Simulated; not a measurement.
## How far is PAW off for ScCuO2?

```
Sc Cu O
1.0
     1.57493    0.90929    5.58005
    -1.57493    0.90929    5.58005
     0.00000   -1.81857    5.58005
Sc Cu O
1 1 2
Direct
  0.50000 0.50000 0.50000
  0.00000 0.00000 0.00000
  0.10520 0.10520 0.10520
  0.89480 0.89480 0.89480
```

Atoms are numbered in the order listed.

The geometry is COD entry 1539824, unchecked; take it as a test cell. The listed cell was then made from it by scaling, straining or moving an atom.

All numbers are computed: DFT, PBEsol, PAW with the program's default frozen-core files, scalar-relativistic; DFT, PBEsol, all-electron PAW with datasets made for the crystal, scalar-relativistic; DFT, PBEsol, all-electron LAPW, scalar-relativistic.

For PAW: a Γ-centred 12×12×12 k mesh, Fermi–Dirac smearing of 0.05 eV, cutoff 420 eV, no spin polarisation; the PAW files were made with PBE, and the program remakes their frozen cores for this functional. The crystal-made all-electron datasets (AE datasets) take a cutoff of 560 eV at this cell. LAPW targets a basis error of 1 meV/atom. The runs share mesh, smearing and spin set-up. Plane-wave (PAW) pressures include the program's estimate of the Pulay term.

Stress and pressure are positive in compression.

The change that made this cell: volume scaled by 0.94.

| quantity | PAW | AE datasets | LAPW |
| --- | --- | --- | --- |
| pressure (GPa) | 7.43 | 7.47 | 7.47 |
| stress xx (GPa) | 4.99 | 5.00 | 5.00 |
| stress zz (GPa) | 12.29 | 12.42 | 12.42 |
| force on O3, z (eV/Å) | 0.869 | 0.878 | 0.878 |
| band gap (eV) | 2.065 | 2.058 | 2.058 |

PAW's pressure differs from the LAPW value by -0.05 GPa. Datasets made for the crystal and LAPW share parts of one code, so their agreement isn't an independent check.

Run times: 3 timed runs behind this (inputs of 4 atoms) took 32 s to 6.8 min of wall time each, on one thread of Intel Xeon at 2.5 GHz (Skylake/Cascade Lake). Launch command: `dft run input.yaml --threads 1 --pin off --max-ram 4096MiB --backend cpu --events-out ev --progress --plain --runs-dir out`. The hosts were shared, so the times are rough. The program was a development build.
